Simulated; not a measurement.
**CaH₂O₂: energy along a strain**

CaH₂O₂, P-3m1, a = 3.589 Å, c = 4.911 Å (as given, not relaxed at this level: 1.5 GPa, forces to 1.75 eV/Å). The structure is a COD entry; whether it is the stable form wasn't checked. The program: PBEsol, PAW, 420 eV, Γ-centred 9×9×6 mesh on 5 atoms, Gaussian smearing 0.05 eV; no spin polarisation. Cell vectors (Å): 3.589 0.000 0.000; -1.795 3.108 0.000; 0.000 0.000 4.911. The cell is strained by x per cent times the pattern (1 1 0 0 0 0) in the order xx yy zz yz xz xy (engineering shears), with fractional coordinates held. y is the free energy over the start, V0 = 10.957 Å³/atom.

```tsv
x (%)	y (meV/atom)
-2.00	0.36
-1.50	-0.63
-1.00	?
-0.50	-0.79
0.00	0.00
0.50	1.33
1.00	3.17
1.50	5.59
1.75	6.99
2.00	8.46
```

Question: Fit y = c1 x + c2 x² + c3 x³ to the other rows, get the stiffness along the pattern, and predict the missing energy.

Answer: Least squares on the rows shown. y = 2.119 x + 1.103 x² − 0.02228 x³. The clamped-ion stiffness p·C·p = 2 × 11.03 eV × 160.2 / 10.957 Å³ = 323 GPa (second derivative at the start, which stands under stress). At x = -1.00 the fit asked for gives -0.99 meV/atom. The run gave -1.04 meV/atom, so the fit is 0.05 meV/atom too high, a small miss on the scale of the series.

Cost: 10 of the runs behind this (PBEsol single point; inputs of 5 atoms) needed 3.7 to 4.8 s of wall time each (median 4 s), on one thread (processor not recorded). The program was a development build.
